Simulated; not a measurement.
Trial inputs on MgRh

The reference input for the program (plane-wave DFT with PAW):

```yaml
crystal:
  lattice:
    - [3.0992, 0.0, 0.0]
    - [0.0, 3.0992, 0.0]
    - [0.0, 0.0, 3.0992]
  atoms:
    - { symbol: Mg, position: [0.0, 0.0, 0.0] }
    - { symbol: Rh, position: [0.5, 0.5, 0.5] }
basis:
  ecutwfc: 420
kpoints:
  mp_grid: { grid: [6, 6, 6] }
hamiltonian:
  xc: pbe
scf:
  occupations: { method: gaussian, width: 0.1 }
output:
  forces: true
  stress: true
  eigenvalues: true
```

Command:

```bash
dft run input.yaml --threads 1 --pin off --max-ram 1331MiB --backend cpu --events-out ev --progress --plain --runs-dir out
```

The run converges in 6 SCF iterations on 20 irreducible k-points: pressure 2.29 GPa, no gap.

These settings were drawn at random to show what each does; none of the numbers is a converged property of the crystal. Each trial's input is given as a difference from the reference's; energies are extrapolated to zero smearing where there is one, and pressure is positive in compression. Charged cells sit in a uniform background, and their pressures hang on that convention.

Trial 1:

```diff
 hamiltonian:
-  xc: pbe
+  xc: pbesol
 scf:
-  occupations: { method: gaussian, width: 0.1 }
+  occupations: { method: tetrahedron_uncorrected }
```

The run converges in 6 SCF iterations on 20 irreducible k-points: pressure -1.00 GPa, no gap. It warns that the printed bands weren't solved further after the SCF.

Trial 2:

```diff
-basis:
-  ecutwfc: 420
+basis: {}
 hamiltonian:
-  xc: pbe
+  xc: r2scan
+  pseudopotentials: { kind: nc }
 scf:
-  occupations: { method: gaussian, width: 0.1 }
+  occupations: { method: cold, width: 0.23 }
+  max_iter: 300
```

The run converges in 7 SCF iterations on 20 irreducible k-points: at 1197 eV, the cutoff that these potentials take when none is typed, pressure -1.74 GPa, no gap.

Trial 3:

```diff
 basis:
-  ecutwfc: 420
+  ecutwfc: "40 Ry"
 hamiltonian:
+  hubbard: { sites: [{ species: Mg, l: d }], projectors: ortho-atomic }
 scf:
+  max_iter: 80
 output:
+  dos: { projected: true }
```

The program refuses the input:

```text
Error: inconsistent input (hamiltonian.hubbard.sites[].l, hamiltonian.hubbard.sites[].shell): the file of Mg doesn't list 3d, and it can't be added: PBE doesn't bind the shell 3d of the free atom, whose level lies at +0.58 eV. Type an atom or ion with it (hamiltonian.pseudopotentials.projection_atoms), take another file or name another shell
```

Next try, with these keys changed back:

```diff
 hamiltonian:
-  hubbard: { sites: [{ species: Mg, l: d }], projectors: ortho-atomic }
```

The run converges in 6 SCF iterations on 20 irreducible k-points: energy 1.38 meV per atom below the reference, pressure 2.28 GPa, no gap.

Trial 4:

```diff
 hamiltonian:
-  xc: pbe
+  xc: pbesol
 scf:
+  convergence: { dr2_threshold: "1e-9 eV" }
```

The run converges in 7 SCF iterations on 20 irreducible k-points: pressure -2.38 GPa, no gap. It warns that the SCF threshold is loose for the stress.

Trial 5:

```diff
 basis:
+  ecutrho_ratio: 6
 kpoints:
-  mp_grid: { grid: [6, 6, 6] }
+  mp_grid: { kspacing: 1.2 }
 output:
+  dos: { projected: true }
```

The run converges in 7 SCF iterations on 4 irreducible k-points: energy 912 meV per atom above the reference, pressure 14.82 GPa, no gap.

Trial 6:

```diff
 kpoints:
-  mp_grid: { grid: [6, 6, 6] }
+  mp_grid: { grid: [4, 4, 4] }
+  band_path: { path: [[0, 0, 0], [0.5, 0, 0], [0.5, 0.5, 0.5]], npoints: 8 }
 scf:
-  occupations: { method: gaussian, width: 0.1 }
+  occupations: { method: tetrahedron }
+  max_iter: 92
+magnetization:
+  magnetic_field: [0, 0, 5]
```

The program refuses the input:

```text
Error: inconsistent input (magnetization.spin_polarized): false but per-atom `spin:`, `per_species`, `initial_magnetization`, `magnetic_field`, or `spin_locking` is set
```

Next try, with these keys changed back:

```diff
-magnetization:
-  magnetic_field: [0, 0, 5]
```

The run converges in 5 SCF iterations on 10 irreducible k-points: energy 35.2 meV per atom below the reference, pressure 2.17 GPa, no gap. It warns that the printed bands weren't solved further after the SCF; that forces and stress under tetrahedra may miss the energy's slope.

Trial 7:

```diff
 basis:
-  ecutwfc: 420
+  ecutwfc: "27 Ry"
 kpoints:
-  mp_grid: { grid: [6, 6, 6] }
+  mp_grid: { grid: [4, 4, 4], shift: [0.5, 0.5, 0] }
 scf:
-  occupations: { method: gaussian, width: 0.1 }
+  occupations: { method: fermi_dirac, width: 0.0051 }
+  n_extra_bands: 5
+  max_iter: 30
+  convergence: { dr2_threshold: "1e-4 eV" }
 output:
+  dos: {}
+accuracy: medium
```

The run converges in 6 SCF iterations on 9 irreducible k-points: energy 64.1 meV per atom above the reference, pressure 3.56 GPa, no gap. It warns that the cutoff lies under the recommended one, 420 eV for these potentials; that the SCF threshold is loose for the forces; that the SCF threshold is loose for the stress; that the mesh lowers the symmetry.

Trial 8:

```diff
 crystal:
   atoms:
-    - { symbol: Rh, position: [0.5, 0.5, 0.5] }
+    - { symbol: Rh, position: [0.5, 0.5, 0.5], spin: 0.5 }
+total_charge: -2
 scf:
+  lower_state_search: "off"
 output:
+  populations: true
+magnetization:
+  spin_polarized: true
```

The run converges in 14 SCF iterations on 20 irreducible k-points: pressure -21.67 GPa (with the neutralising background of the charged cell), no gap, cell moment 0.00 μB. It warns that the starting moments were lost.

Cost: 12 of the runs behind this needed 1.4 to 13 s of wall time each (median 2.1 s), on 1 to 4 threads (processor not recorded). Among them: PBE single point (6 runs), 1.4 to 4.6 s each on one thread; PBEsol single point (2 runs), 1.9 to 2.2 s each on one thread; r2SCAN single point, 9.1 s on one thread. Each time covers all that its run computed. The program was a development build.
